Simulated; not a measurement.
Runs of the program on CsH. Symmetry: Fm-3m, No. 225, cubic system. Conventional cell: a = 6.376 Å, b = 6.376 Å, c = 6.376 Å, α = 90.00°, β = 90.00°, γ = 90.00°. Cs (site symmetry m-3m) is surrounded by 6 H at 3.19 Å. H (site symmetry m-3m) is surrounded by 6 Cs at 3.19 Å.

| task | level | cutoff (eV) | gap on the mesh (eV) | pressure (GPa) | V0 of scaled cells (Å³/atom) | B0 (GPa) |
| --- | --- | --- | --- | --- | --- | --- |
| equation of state | PBEsol | - | - | - | (a) | 10 |
| equation of state | r2SCAN | - | - | - | 32.45 | 10 |
| band structure | LDA | 98 | 2.23 | -1.3 | - | - |
| band structure | r2SCAN | 100 | (b) | 0.0 | - | - |
| band structure | PBEsol | 99 | (c) | -0.5 | - | - |

Alike in all rows: potentials or basis all-electron LAPW, scalar-relativistic; no spin polarisation; cell as given; k mesh 7 × 7 × 7; smearing fermi-dirac 0.05 eV; basis error allowed 0.001 eV/atom.

Problem. Estimate the missing entries.

Solution. (a) 30.58; (b) 2.91; (c) 2.41.

Caveats: spin-orbit coupling is left out, which moves the levels of the heavy elements (some runs); the mesh misses the band edges, which the band path finds closer together (some runs).

A k mesh can miss the band edges, and the runs leave out spin-orbit coupling on Cs.

Not every run made on this cell is shown here.

Wall time of the runs with 2 atoms in the input: PBEsol band structure, 3.5 s; LDA band structure, 3.6 s; r2SCAN band structure, 4.8 s; PBEsol equation of state, 17 s; r2SCAN equation of state, 24 s. They ran on one thread of AMD EPYC 7R43 (Zen 3) or Arm Neoverse V2. Each time covers all that its run computed. The hosts were shared, and the program was a development build.
